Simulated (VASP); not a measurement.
Crystal: InAgO2.

```
In Ag O
1.0
     1.64437    0.94937    6.31863
    -1.64437    0.94937    6.31863
     0.00000   -1.89875    6.31863
In Ag O
1 1 2
Cartesian
  0.0000 0.0000 9.4779
  0.0000 0.0000 0.0000
  0.0000 0.0000 16.8741
  0.0000 0.0000 2.0818
```

The cell comes from a database or a generator and needn't be the stable form of this composition.

| Item | Value |
| --- | --- |
| Program | VASP 6.6.1 |
| Task | relaxation of cell and atoms |
| Functional | PBE |
| Potentials or basis | VASP PAW PBE potentials, release 64 (In_d, Ag, O) |
| Cutoff | 600 eV |
| k mesh | 6 × 6 × 6 |
| Occupations | gaussian, width 0.1 eV |
| Spin | no spin polarisation |

At the start: pressure 4.3 GPa; volume 14.80 Å³/atom.

How do energy, volume and symmetry change on relaxing?

Over 7 steps the energy falls by 7.4 meV/atom and the volume is 15.36 Å³/atom (+3.8 %); space group R-3m (No. 166, to 0.05 Å).

The path:
| step | energy change (eV) | largest force (eV/Å) | pressure (GPa) | volume (Å³) |
| --- | --- | --- | --- | --- |
| 1 | 0.0000 | 0.1667 | 4.30 | 59.18 |
| 2 | -0.0169 | 0.1760 | -2.52 | 62.66 |
| 3 | -0.0283 | 0.0545 | -0.01 | 61.28 |
| 4 | -0.0283 | 0.0504 | 0.07 | 61.24 |
| 5 | -0.0291 | 0.0466 | 0.07 | 61.29 |
| 6 | -0.0294 | 0.0431 | 0.08 | 61.35 |
| 7 | -0.0295 | 0.0089 | -0.04 | 61.44 |

Final structure:
```xyz
4
Lattice="1.6697 0.9640 6.3626 -1.6697 0.9640 6.3626 0.0000 -1.9280 6.3626" Properties=species:S:1:pos:R:3 pbc="T T T"
In    0.0000    0.0000    9.5438
Ag    0.0000    0.0000   19.0877
O     0.0000    0.0000   16.9889
O     0.0000    0.0000    2.0987
```

Run time: the PBE cell relaxation behind this (4 atoms in its input) took 13 min of wall time on one MPI rank of Intel Xeon Platinum 8559C (Emerald Rapids). The command was `mpirun -np 1 vasp_std > vasp.out`. The host was shared, so the time is rough.
